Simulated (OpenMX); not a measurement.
# HfTe2 (P1) in OpenMX: a series of runs, part 2 of 2

OpenMX 3.8.5. The steps go on from the part before.

**3. Density of states, PBE+D4 (atoms moved at random, drawn with an rms of 0.15 Å)**

run.py reads:

```python
from ase.io import read
from ase.calculators.openmx import OpenMX
from ase.calculators.mixing import SumCalculator
from dftd4.ase import DFTD4

atoms = read('HfTe2.xyz')

def calculator():
    omx = OpenMX(
        label='HfTe2',
        command='openmx',
        nohup=True,
        xc='GGA-PBE',
        kpts=(9, 9, 5),
        system_currentdirectory='./',
        data_path='./DFT_DATA13',
        level_of_fileout=0,
        definition_of_atomic_species=[['Hf', 'Hf7.0-s3p2d2f2', 'Hf_PBE13'], ['Te', 'Te7.0-s3p3d2f1', 'Te_PBE13']],
        atoms_speciesandcoordinates_unit='Ang',
        atoms_speciesandcoordinates=[['1', 'Hf', '0', '0', '0', 6.0, 6.0], ['2', 'Te', '0', '0', '0', 8.0, 8.0], ['3', 'Te', '0', '0', '0', 8.0, 8.0]],
        scf_spinpolarization='off',
        scf_electronictemperature=580.226,
        scf_energycutoff=500.0,
        scf_maxiter=100,
        scf_eigenvaluesolver='band',
        scf_mixing_type='rmm-diisk',
        scf_init_mixing_weight=0.05,
        scf_min_mixing_weight=0.001,
        scf_max_mixing_weight=0.3,
        scf_mixing_history=25,
        scf_mixing_startpulay=8,
        scf_criterion=1e-08,
        dos_fileout=True,
        dos_erange=(-20.0, 10.0),
        dos_kgrid=(12, 12, 6),
    )
    return SumCalculator([omx, DFTD4(method='pbe')])

atoms.calc = calculator()
print('forces_eV_A', atoms.get_forces().round(6).tolist())
print('energy_eV', round(atoms.get_potential_energy(), 6))
print('dispersion_eV', round(atoms.calc.mixer.calcs[1].get_potential_energy(atoms), 6))
```

HfTe2.xyz reads:

```xyz
3
Lattice="3.9924001523 0.0000000000 0.0000000000 -1.9962000762 3.4575199540 0.0000000000 0.0000000000 0.0000000000 7.0323627100" Properties=species:S:1:pos:R:3 pbc="T T T"
Hf    -0.0610118591      0.1118576856      0.0110126800
Te     1.9556871956      1.0325917918      5.2844970879
Te     0.0141251117      2.4392388373      1.5797991857
```

Potentials or basis: OpenMX 2013 PBE set, Hf7.0-s3p2d2f2, Te7.0-s3p3d2f1, grid cutoff 500 Ry.

Started as:

```console
> python run.py > run.log
> DosMain HfTe2.Dos.val HfTe2.Dos.vec < dos.in
> DosMain HfTe2.Dos.val HfTe2.Dos.vec < pdos.in
```

The program printed:

```text
Required cutoff energy (Ryd) for 3D-grids = 500.0000
      Used cutoff energy (Ryd) for 3D-grids = 532.6662, 532.6662, 515.0413
  Num. of grids of a-, b-, and c-axes = 48, 48, 96

  Num.Grid1.    48
  Num.Grid2.    48
  Num.Grid3.    96

  Cell_Volume =    655.083300334516 (Bohr^3)
  GridVol     =      0.002961711970 (Bohr^3)
  Cell vectors (bohr) of the grid cell (gtv)
    gtv_a =  0.157177965096,  0.000000000000,  0.000000000000
    gtv_b = -0.078588982550,  0.136120110690,  0.000000000000
    gtv_c =  0.000000000000,  0.000000000000,  0.138429568481
    |gtv_a| =  0.157177965096
    |gtv_b| =  0.157177965098
    |gtv_c| =  0.138429568481

***********************************************************

***********************************************************
                  SCF history at MD= 1
***********************************************************

   SCF=   1  NormRD=  1.000000000000  Uele= -48.071675036650
   SCF=   2  NormRD=  1.205808951399  Uele= -48.116797264630
   SCF=   3  NormRD=  1.163009029803  Uele= -48.125474523940
   SCF=   4  NormRD=  0.615497947691  Uele= -48.249067044564
   SCF=   5  NormRD=  0.412630459775  Uele= -48.320439649436
   SCF=   6  NormRD=  0.291558217764  Uele= -48.362389081612
   SCF=   7  NormRD=  0.207643984975  Uele= -48.388442790192
   SCF=   8  NormRD=  0.148474383688  Uele= -48.404755580005
   SCF=   9  NormRD=  0.009062703637  Uele= -48.436820693624
   SCF=  10  NormRD=  0.014511222941  Uele= -48.425743080753
   SCF=  11  NormRD=  0.002316399434  Uele= -48.429136230245
   SCF=  12  NormRD=  0.000404723994  Uele= -48.428930486283
   SCF=  13  NormRD=  0.000537502238  Uele= -48.428818440765
   SCF=  14  NormRD=  0.000053318607  Uele= -48.428757862417
   SCF=  15  NormRD=  0.000013092448  Uele= -48.428758784109
   SCF=  16  NormRD=  0.000001103425  Uele= -48.428764522311
   SCF=  17  NormRD=  0.000000316968  Uele= -48.428764356504
   SCF=  18  NormRD=  0.000000044474  Uele= -48.428764287413
   SCF=  19  NormRD=  0.000000008464  Uele= -48.428764300517
   SCF=  20  NormRD=  0.000000001943  Uele= -48.428764298739

***********************************************************
        Total energy (Hartree) at MD = 1
***********************************************************

  Uele.        -48.428764298739

[... 122 lines left out ...]
    3   -1.50726390286691  -1.50726390286691
    4   -1.50611433179085  -1.50611433179085
    5   -1.50586978473680  -1.50586978473680
    6   -1.50527460503284  -1.50527460503284
[... 20 lines left out ...]
   27   -0.00633461815125  -0.00633461815125
   28    0.00459946809745   0.00459946809745
   [... 63 higher levels ...]

***********************************************************
                   Mulliken populations
***********************************************************

  Total spin moment (muB)   0.000000000

                    Up spin      Down spin     Sum           Diff
      1   Hf      5.810920820  5.810920820  11.621841639   0.000000000
      2   Te      8.100792058  8.100792058  16.201584117   0.000000000
      3   Te      8.088287122  8.088287122  16.176574244   0.000000000

 Sum of MulP: up   =    22.00000 down          =    22.00000
              total=    44.00000 ideal(neutral)=    44.00000

  Decomposed Mulliken populations

    1   Hf          Up spin      Down spin     Sum           Diff
            multiple
  s           0    1.000178950  1.000178950   2.000357901   0.000000000
   sum over m      1.000178950  1.000178950   2.000357901   0.000000000
  s           1    0.326920961  0.326920961   0.653841923   0.000000000
   sum over m      0.326920961  0.326920961   0.653841923   0.000000000
  s           2   -0.002860273 -0.002860273  -0.005720545   0.000000000
   sum over m     -0.002860273 -0.002860273  -0.005720545   0.000000000
   sum over m+mul  1.324239639  1.324239639   2.648479278   0.000000000
  px          0    0.989084151  0.989084151   1.978168303   0.000000000
  py          0    0.990322789  0.990322789   1.980645578   0.000000000
  pz          0    0.989472223  0.989472223   1.978944445   0.000000000
   sum over m      2.968879163  2.968879163   5.937758326   0.000000000
  px          1    0.114763463  0.114763463   0.229526926   0.000000000
  py          1    0.111374764  0.111374764   0.222749529   0.000000000
  pz          1    0.123396573  0.123396573   0.246793145   0.000000000
[... 109 lines left out ...]
  dxz         1    0.020446296  0.020446296   0.040892592   0.000000000
  dyz         1    0.022422898  0.022422898   0.044845796   0.000000000
   sum over m      0.141036693  0.141036693   0.282073386   0.000000000
   sum over m+mul  5.143169712  5.143169712  10.286339425   0.000000000
  f5z^2-3r^2  0    0.004244819  0.004244819   0.008489637   0.000000000
  f5xz^2-xr^2 0    0.006857021  0.006857021   0.013714043   0.000000000
  f5yz^2-yr^2 0    0.007954147  0.007954147   0.015908293   0.000000000
  fzx^2-zy^2  0    0.003746354  0.003746354   0.007492708   0.000000000
  fxyz        0    0.003555978  0.003555978   0.007111956   0.000000000
  fx^3-3*xy^2 0    0.009208603  0.009208603   0.018417205   0.000000000
  f3yx^2-y^3  0    0.003358567  0.003358567   0.006717133   0.000000000
   sum over m      0.038925488  0.038925488   0.077850976   0.000000000
   sum over m+mul  0.038925488  0.038925488   0.077850976   0.000000000

***********************************************************
       xyz-coordinates (Ang) and forces (Hartree/Bohr)
***********************************************************

<coordinates.forces
  3
    1    Hf    -0.06101   0.11186   0.01101   0.007348251972 -0.001155477736 -0.019263850188
    2    Te     1.95569   1.03259   5.28450   0.000903870226  0.012274838342 -0.013966280684
    3    Te     0.01413   2.43924   1.57980  -0.008342198589 -0.011277845302  0.032929443466
coordinates.forces>

***********************************************************
       Fractional coordinates of the final structure
***********************************************************

     1     Hf     0.00089400001425   0.03235200001394   0.00156599999945
     2     Te     0.63917800000520   0.29865100000519   0.75145400000280
     3     Te     0.35628199999802   0.70548799999782   0.22464699999810
```

dos.in:

```text
1
1
```

pdos.in:

```text
1
2
1 2 3
```

Results:

- Free energy: -6847.1526 eV
- Largest force: 1.842 eV/Å
- Band gap on the k mesh: none (metal or under the smearing width)
- Mulliken charges: Hf +0.38; Te -0.20, -0.18 e
- Dispersion energy per atom: -0.360 eV

Forces in eV/Å, atoms in the order of the input:
```
Hf   0.377 -0.058 -0.989
Te   0.047  0.633 -0.721
Te  -0.429 -0.583  1.694
```

Levels at points of the mesh, in eV from the Fermi level:
```tsv
k point	band 20	band 21	band 22	band 23	band 24	band 25
(0.00, 0.00, 0.00)	-0.38	-0.12	0.09	0.78	0.92	1.15
```

States per cell in windows of 0.5 eV (zero at the Fermi level; states under -8 eV left out):
```csv
from (eV),total,Hf1_d,Te2_p,Te3_p,Te3_d,Te2_d,Hf1_s
-8.0,0.00,0.00,0.00,0.00,0.00,0.00,0.00
-7.5,0.00,0.00,0.00,0.00,0.00,0.00,0.00
-7.0,0.00,0.00,0.00,0.00,0.00,0.00,0.00
-6.5,0.00,0.00,0.00,0.00,0.00,0.00,0.00
-6.0,0.00,0.00,0.00,0.00,0.00,0.00,0.00
-5.5,0.25,0.03,0.06,0.10,0.00,0.00,0.06
-5.0,0.85,0.09,0.18,0.34,0.02,0.01,0.18
-4.5,0.97,0.12,0.24,0.36,0.02,0.02,0.13
-4.0,1.64,0.21,0.54,0.58,0.04,0.03,0.05
-3.5,0.88,0.19,0.24,0.31,0.03,0.02,0.02
-3.0,2.80,0.80,0.74,0.95,0.07,0.06,0.03
-2.5,1.22,0.26,0.43,0.36,0.02,0.03,0.02
-2.0,1.40,0.20,0.62,0.36,0.03,0.03,0.02
-1.5,1.35,0.16,0.62,0.38,0.03,0.03,0.01
-1.0,0.52,0.07,0.23,0.15,0.01,0.01,0.00
-0.5,0.15,0.02,0.07,0.05,0.00,0.00,0.00
0.0,0.43,0.25,0.03,0.03,0.05,0.03,0.01
0.5,1.23,0.82,0.08,0.08,0.11,0.08,0.03
1.0,0.59,0.38,0.06,0.04,0.05,0.03,0.01
1.5,1.46,0.96,0.18,0.10,0.09,0.06,0.01
2.0,2.29,1.77,0.15,0.08,0.09,0.05,0.07
2.5,0.00,0.00,0.00,0.00,0.00,0.00,0.00
3.0,0.85,0.44,0.07,0.11,0.08,0.09,0.01
3.5,1.57,0.68,0.16,0.20,0.17,0.21,0.05
4.0,1.36,0.54,0.17,0.16,0.17,0.19,0.05
4.5,0.56,0.15,0.06,0.05,0.11,0.10,0.05
5.0,1.25,0.23,0.11,0.10,0.29,0.27,0.11
5.5,1.05,0.13,0.08,0.09,0.24,0.24,0.10
6.0,0.97,0.08,0.08,0.08,0.23,0.23,0.09
6.5,1.39,0.11,0.09,0.09,0.38,0.37,0.06
7.0,0.99,0.06,0.06,0.06,0.29,0.27,0.02
7.5,1.34,0.07,0.07,0.07,0.40,0.40,0.03
```

Caveat: Mulliken charges move with the basis; the basis of atomic orbitals isn't converged, which shifts pressures, moduli and gaps. The run has no spin-orbit coupling, so splittings on Hf, Te are missing.
